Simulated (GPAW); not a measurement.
A run of GPAW 26.7.0 is set up as follows.

The input run.py:

```python
from ase import Atoms
from ase.dft.bandgap import bandgap
from ase.io import write
from ase.units import GPa
from gpaw import GPAW, PW, setup_paths

setup_paths.insert(0, '.')

atoms = Atoms(['Cu', 'Cu', 'Cl', 'Cl'],
              cell=[[3.91, 0.0, 0.0],
                    [-1.955, 3.3861593288, 0.0],
                    [0.0, 0.0, 6.42]],
              scaled_positions=[[0.6666666667, 0.3333333333, 0.5],
                                [0.3333333333, 0.6666666667, 0.0],
                                [0.6666666667, 0.3333333333, 0.885],
                                [0.3333333333, 0.6666666667, 0.385]],
              pbc=True)

calc = GPAW(mode=PW(600),
            xc='PBEsol',
            kpts={'size': (7, 7, 4), 'gamma': True},
            occupations={'name': 'fermi-dirac', 'width': 0.05},
            setups={'Cu': ':d,3.0'},
            nbands=34,
            convergence={'density': 1e-05, 'energy': 1e-05},
            maxiter=150,
            txt='gpaw.txt')
atoms.calc = calc
energy = atoms.get_potential_energy()
forces = atoms.get_forces()
stress = atoms.get_stress()
calc.write('gs.gpw')
write('result.traj', atoms)
print(f'Energy: {energy:.6f} eV')
print('Forces (eV/A):')
print(forces.round(4))
print('Stress (GPa):', (stress / GPa).round(3))
print('Fermi level:', round(calc.get_fermi_level(), 4), 'eV')
print(f'Gap: {bandgap(calc)[0]:.4f} eV, direct: {bandgap(calc, direct=True)[0]:.4f} eV')

path = atoms.cell.bandpath('GMKGALHA,LM,KH', npoints=80, eps=1e-4)
bs_calc = calc.fixed_density(kpts=path, symmetry='off', nbands=52,
                             convergence={'bands': 'CBM+6.0', 'eigenstates': 1e-6}, txt='bands.txt')
bs = bs_calc.band_structure()
bs.write('bs.json')
print(f'Gap on the path: {bandgap(bs_calc)[0]:.4f} eV')
```

Potentials or basis: PAW data sets generated in the run's folder for this functional, pw.

Command:

```console
$ gpaw-setup -f PBEsol Cl Cu
$ OMP_NUM_THREADS=1 python run.py
```

(1) Predict the band gap along the path.

(2) Estimate the largest force.

Results:

(1) 0.97 eV, direct.

(2) 0.062 eV/Å.

Caveat: with these Cu and Au data sets, volumes or pressures lay over 1.5 % or 2 GPa off other programs in two to four cells of ten.

The PBEsol+U band structure behind this (4 atoms in its input) took 5.4 min on one thread of Intel Xeon at 2.5 GHz (Skylake/Cascade Lake). The host was shared, so the time is rough.
